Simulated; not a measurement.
The system is B2W.

```
W B
1.0
     3.02000    0.00000    0.00000
    -1.51000    2.61540    0.00000
     0.00000    0.00000    3.05000
W B
1 2
Cartesian
  0.0000 0.0000 0.0000
  1.5100 0.8718 1.5250
  0.0000 1.7436 1.5250
```

Base run:

| Property | Result |
| --- | --- |
| Program | unnamed code |
| Functional | r2SCAN |
| Potentials or basis | all-electron LAPW, scalar-relativistic |
| Cutoff | 285 eV (chosen from the basis error) |
| Basis error allowed | 0.002 eV/atom |
| k mesh | 10 × 10 × 9 |
| Occupations | fermi-dirac, width 0.05 eV |
| Spin | no spin polarisation |

Its results: pressure 32.5 GPa.

Q: The run is repeated on the same cell with these changes: functional from r2SCAN to LDA. What comes out?

A: Pressure 22.1 GPa.

Caveats: the pressure on the cell as given is tens of GPa (some runs).

Wall-clock times with 3 atoms in the input: LDA band structure, 17 s; r2SCAN band structure, 18 s. They ran on 2 threads of Arm Neoverse V1. This isn't a like-for-like benchmark. The hosts were shared, and the program was a development build.
